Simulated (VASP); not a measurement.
Runs of VASP 6.6.1 on Al2O3. Symmetry: R-3, No. 148, trigonal system. The conventional cell has a = 4.798 Å, b = 4.798 Å, c = 13.388 Å, α = 90.00°, β = 90.00°, γ = 120.00°. Al (site symmetry 3) has 6 O at 1.83 to 2.00 Å as nearest neighbours. Al (site symmetry -3) is surrounded by 6 O at 1.92 Å. Al (site symmetry -3) is surrounded by 6 O at 1.91 Å. Around O (site symmetry 1) lie 4 Al at 1.83 to 2.00 Å. Measurements of this composition are mostly on another form, of space group No. 167.

```csv
level,potentials or basis,gap on the mesh (eV),pressure (GPa),largest force (eV/Å)
AM05,"VASP PAW PBE potentials, release 64 (Al, O)",6.08,-,-
SCAN,"VASP PAW PBE potentials, release 64 (Al, O)",6.89,-0.7,0.02
BLYP,"VASP PAW PBE potentials, release 64 (Al, O)",6.30,-,-
LDA,"VASP PAW LDA potentials, release 64 (Al, O)",5.99,-,-
PBEsol,"VASP PAW PBE potentials, release 64 (Al, O)",5.97,-,-
TPSS,"VASP PAW PBE potentials, release 64 (Al, O)",6.22,5.1,(a)
PW91,"VASP PAW PBE potentials, release 64 (Al, O)",6.11,-,-
revPBE,"VASP PAW PBE potentials, release 64 (Al, O)",6.17,-,-
r2SCAN,"VASP PAW PBE potentials, release 64 (Al, O)",6.95,0.4,0.02
RPBE,"VASP PAW PBE potentials, release 64 (Al, O)",(b),-,-
```

Alike in all rows: task band structure; no spin polarisation; cell as given; k mesh 5 × 5 × 5; cutoff (eV) 520; smearing fermi-dirac 0.05 eV.

Question: Estimate the missing entries.

Answer: (a) 0.19; (b) 6.19.

Caveats: the PAW data sets were made with another functional, which shifts forces and pressure a little (some runs).

Runs at the PBE level aren't shown here.

Run times: 10 timed runs behind this (inputs of 10 atoms) took 2.9 to 14 min of wall time each (median 4.7 min), on one MPI rank of Intel Xeon Platinum 8375C (Ice Lake). Of these: PBEsol band structure, 2.9 min; RPBE band structure, 3.9 min; AM05 band structure, 4.5 min; PW91 band structure, 4.8 min; SCAN band structure, 11 min; r2SCAN band structure, 14 min. Launch command: `mpirun -np 1 vasp_std > vasp.out`. Each time covers all that its run computed. The hosts were shared with other jobs.
